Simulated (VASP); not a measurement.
# TaC (Fm-3m) in VASP: further runs, part 2 of 2

VASP 6.6.1. Earlier steps stand in the parts before.

**5. Relaxation of cell and atoms, LDA, target pressure 22 GPa, at which the enthalpy is minimised**

This run uses another cell than the first one, of 10.45 Å³/atom.

The input, INCAR:

```
SYSTEM = TaC
PREC     = Accurate       ! precision mode
ENCUT    = 600            ! plane-wave cutoff, eV
EDIFF    = 1E-7           ! SCF threshold, eV
ISMEAR   = -1             ! smearing method
SIGMA    = 0.15           ! smearing width, eV
LREAL    = .False.        ! projectors in reciprocal space
LASPH    = .True.         ! aspherical terms in the spheres
NELM     = 120            ! most SCF steps
ALGO     = Normal         ! electronic algorithm
ISIF     = 3              ! what is computed and relaxed
LWAVE    = .False.        ! write WAVECAR
LCHARG   = .False.        ! write CHGCAR
GGA      = CA             ! functional
IBRION   = 2              ! ionic algorithm
NSW      = 80             ! ionic steps
EDIFFG   = -0.001         ! ionic threshold
PSTRESS  = 220.0        
GGA_COMPAT= .False.      
NELMIN   = 4
```

The input, KPOINTS:

```
Automatic mesh
0
Gamma
  16 16 16
  0 0 0
```

The input, POSCAR:

```
TaC
1.0
    0.0000000000      2.1860465913      2.1860465913
    2.1860465913      0.0000000000      2.1860465913
    2.1860465913      2.1860465913      0.0000000000
Ta C
1 1
Direct
    0.0000000000      0.0000000000      0.0000000000
    0.5000000000      0.5000000000      0.5000000000
```

Potentials or basis: VASP PAW LDA potentials, release 64 (Ta_pv, C).

Launch:

```bash
cat potpaw_LDA.64/Ta_pv/POTCAR potpaw_LDA.64/C/POTCAR > POTCAR
mpirun -np 1 vasp_std > vasp.out
```

OUTCAR:

```text
SYSTEM = TaC
   PREC = Accurate
   ENCUT = 600
   EDIFF = 1E-7
   ISMEAR = -1
   LREAL = .False.
   LASPH = .True.
   NELM = 120
   ISIF = 3
   GGA = CA
   IBRION = 2
   NSW = 80
   EDIFFG = -0.001
   PSTRESS = 220.0
   NELMIN = 4

 ion  position               nearest neighbor table
   1  0.000  0.000  0.000-   2 2.19   2 2.19   2 2.19   2 2.19   2 2.19   2 2.19
   2  0.500  0.500  0.500-   1 2.19   1 2.19   1 2.19   1 2.19   1 2.19   1 2.19

  LATTYP: Found a face centered cubic cell.
 ALAT       =     4.3720931826

  Lattice vectors:

 A1 = (   0.0000000000,   2.1860465913,   2.1860465913)
 A2 = (   2.1860465913,   0.0000000000,   2.1860465913)
 A3 = (   2.1860465913,   2.1860465913,   0.0000000000)

Analysis of symmetry for initial positions (statically):
=====================================================================
[... 412 lines left out ...]

 val. band max:        9.0957308430   @ k =   0.1250   0.0625   0.0000
 cond. band min:       9.1677666969   @ k =  -0.1250   0.0625   0.0000
 fundamental gap:      0.0720358539
 Fermi energy:         9.1164464306

 k-point     1 :       0.0000    0.0000    0.0000
  band No.  band energies     occupation
      1     -25.4984      2.00000
      2     -25.4984      2.00000
      3     -25.4984      2.00000
      4      -6.0351      2.00000
      5       7.6051      1.99992
      6       7.6051      1.99992
      7       7.6051      1.99992
      8       8.6449      1.91729
      9       8.6449      1.91729
     10       8.6449      1.91729
     11       9.8396      0.01599
[... 309 lines left out ...]
 k-point    24 :      -0.0625    0.0625    0.0000
  band No.  band energies     occupation
      1     -25.5938      2.00000
      2     -25.5248      2.00000
      3     -25.5010      2.00000
      4      -5.7044      2.00000
      5       6.5118      2.00000
      6       6.6548      2.00000
      7       6.8372      2.00000
      8       7.7894      1.99971
      9       8.8130      1.76634
     10       9.4601      0.18369
     11      10.9333      0.00001

 [... further k-points ...]
[... 5 lines left out ...]
  --------------------------------------------------------------------------------------
  -------------------------------------------------------------------------------------
  Total        2.8090752      2.8090752      2.8090752     -0.0000000      0.0000000      0.0000000
  in kB      219.9951151    219.9951151    219.9951151     -0.0000000      0.0000000      0.0000000
  external PRESSURE =      -0.0048849 kB  Pullay stress =     220.0000000 kB
[... 21 lines left out ...]
  energy  without entropy=      -24.1965720641  energy(sigma->0) =      -24.21714080

  enthalpy is  TOTEN    =       -21.4285719366 eV   P V=        2.8091376040

 reached required accuracy - stopping structural energy minimisation
```

Run time: 8 min. Hardware: 1 thread of Intel Xeon 8259CL, shared host; peak memory 0.16 GiB.

Results:

| Property | Result |
| --- | --- |
| Free energy | -24.2377 eV |
| Relaxed volume | 10.23 Å³/atom |
| Relaxed cell | a = 3.070 Å, b = 3.070 Å, c = 3.070 Å, α = 60.00°, β = 60.00°, γ = 60.00° |
| Space group after relaxing (to 0.1 Å) | Fm-3m (No. 225) |
| Energy change on relaxing (the run minimises the enthalpy) | +23.7 meV/atom |
| Ionic steps | 7 |
| Pressure after relaxing | 22.0 GPa |
| Band gap on the k mesh | zero (an odd number of electrons rules out a gap without spin polarisation) |

Step by step:
| step | energy change (eV) | largest force (eV/Å) | pressure (GPa) | volume (Å³) |
| --- | --- | --- | --- | --- |
| 1 | 0.0000 | 0.0000 | 12.98 | 20.89 |
| 2 | 0.3521 | 0.0000 | 55.24 | 19.16 |
| 3 | 0.0457 | 0.0000 | 21.74 | 20.47 |
| 4 | 0.0472 | 0.0000 | 21.98 | 20.46 |
| 5 | 0.0484 | 0.0000 | 22.16 | 20.45 |
| 6 | 0.0448 | 0.0000 | 21.60 | 20.48 |
| 7 | 0.0473 | 0.0000 | 22.00 | 20.46 |

Final structure:
```yaml
crystal:
  lattice:
    - [0.00000, 2.17075, 2.17075]
    - [2.17075, 0.00000, 2.17075]
    - [2.17075, 2.17075, 0.00000]
  atoms:
    - { symbol: Ta, position: [0.00000, 0.00000, 0.00000] }
    - { symbol: C, position: [0.50000, 0.50000, 0.50000] }
```

Caveat: the cell is relaxed towards a set pressure, so the run minimises the enthalpy, not the energy; spin-orbit coupling is left out, which moves the levels of the heavy elements; an odd number of electrons without spin polarisation forces a metal; a magnetic or distorted state may lie lower. LDA usually gives volumes a few per cent too small.

**6. Relaxation of cell and atoms, LDA, target pressure 11 GPa, at which the enthalpy is minimised**

This run uses another cell than the first one, of 10.61 Å³/atom.

The input, INCAR:

```
  PREC = Accurate
  ENCUT = 600
  EDIFF = 1E-7
  ISMEAR = -1
  SIGMA = 0.15
  LREAL = F
  LASPH = T
  NELM = 120
  ALGO = Normal
  ISIF = 3
  LWAVE = F
  LCHARG = F
  IBRION = 2
  NSW = 80
  EDIFFG = -0.001
  PSTRESS = 110.0
  GGA_COMPAT = F
  NELMIN = 4
```

The input, KPOINTS:

```
regular mesh
0
Gamma
  16 16 16
```

The input, POSCAR:

```
TaC
1.0
    0.0000000000      2.1972609237      2.1972609237
    2.1972609237      0.0000000000      2.1972609237
    2.1972609237      2.1972609237      0.0000000000
Ta C
1 1
Direct
    0.0000000000      0.0000000000      0.0000000000
    0.5000000000      0.5000000000      0.5000000000
```

Potentials or basis: VASP PAW LDA potentials, release 64 (Ta_pv, C).

Launch:

```bash
cat potpaw_LDA.64/Ta_pv/POTCAR potpaw_LDA.64/C/POTCAR > POTCAR
mpirun -np 1 vasp_std > vasp.out
```

Wall time 5.8 min (1 thread of Intel Xeon 8259CL, shared host); peak memory 0.16 GiB.

It converged, with:

* Free energy: -24.2930 eV
* Relaxed volume: 10.50 Å³/atom
* Relaxed cell: a = 3.097 Å, b = 3.097 Å, c = 3.097 Å, α = 60.00°, β = 60.00°, γ = 60.00°
* Space group after relaxing (to 0.1 Å): Fm-3m (No. 225)
* Energy change on relaxing (the run minimises the enthalpy): +6.2 meV/atom
* Ionic steps: 6
* Pressure after relaxing: 11.0 GPa
* Band gap on the k mesh: zero (an odd number of electrons rules out a gap without spin polarisation)

Step by step:
| step | energy change (eV) | largest force (eV/Å) | pressure (GPa) | volume (Å³) |
| --- | --- | --- | --- | --- |
| 1 | 0.0000 | 0.0000 | 6.86 | 21.22 |
| 2 | 0.0776 | 0.0000 | 23.60 | 20.39 |
| 3 | 0.0122 | 0.0000 | 10.95 | 21.00 |
| 4 | 0.0125 | 0.0000 | 11.03 | 20.99 |
| 5 | 0.0121 | 0.0000 | 10.94 | 21.00 |
| 6 | 0.0123 | 0.0000 | 11.00 | 20.99 |

Final structure:
```
Ta C
1.0
     0.00000    2.18957    2.18957
     2.18957    0.00000    2.18957
     2.18957    2.18957    0.00000
Ta C
1 1
Direct
  0.00000 0.00000 0.00000
  0.50000 0.50000 0.50000
```

Levels at points of the mesh, in eV from the Fermi level:
```
           k point  band 5  band 6  band 7  band 8  band 9  band 10  band 11
(0.00, 0.00, 0.00)   -1.46   -1.46   -1.46   -0.46   -0.46    -0.46     0.69
(0.50, 0.00, 0.00)   -9.03   -5.75   -5.75    2.90    2.90     3.97     5.71
(0.50, 0.50, 0.00)   -4.86   -4.50   -1.69   -1.69    2.81     4.39     4.39
```

Caveat: the cell is relaxed towards a set pressure, so the run minimises the enthalpy, not the energy; the highest band is partly filled, so the run has too few bands; spin-orbit coupling is left out, which moves the levels of the heavy elements; an odd number of electrons without spin polarisation forces a metal; a magnetic or distorted state may lie lower. LDA usually gives volumes a few per cent too small.

**7. The runs side by side**

```csv
task,cell,gap on the mesh (eV),pressure (GPa)
single point,"a = 3.121 Å, angles 60.0°, 2 atoms",none,1.7
single point,"a = 3.107 Å, angles 60.0°, 2 atoms",none,6.8
single point,"a = 3.142 Å, angles 60.0°, 2 atoms",none,-5.2
relaxation of cell and atoms,"relaxed to 22 GPa from a = 3.092 Å, angles 60.0°, 2 atoms",none,22.0
relaxation of cell and atoms,"relaxed to 11 GPa from a = 3.107 Å, angles 60.0°, 2 atoms",none,11.0
```

Alike in all rows: level LDA; potentials or basis VASP PAW LDA potentials, release 64 (Ta_pv, C); no spin polarisation; k mesh 16 × 16 × 16; cutoff (eV) 600; smearing fermi-dirac 0.15 eV.

Caveats: spin-orbit coupling is left out, which moves the levels of the heavy elements; an odd number of electrons without spin polarisation forces a metal; a magnetic or distorted state may lie lower; the cell is relaxed towards a set pressure, so the run minimises the enthalpy, not the energy (at least some runs); the cell stands under pressure (at least some runs); the cell stands under tension (at least some runs); the highest band is partly filled, so the run has too few bands (at least some runs).

Total energies depend on the potentials used, so only differences within one code and one set of settings carry meaning.

The gap in the log of VASP goes by the Fermi energy; the results here count the filled bands.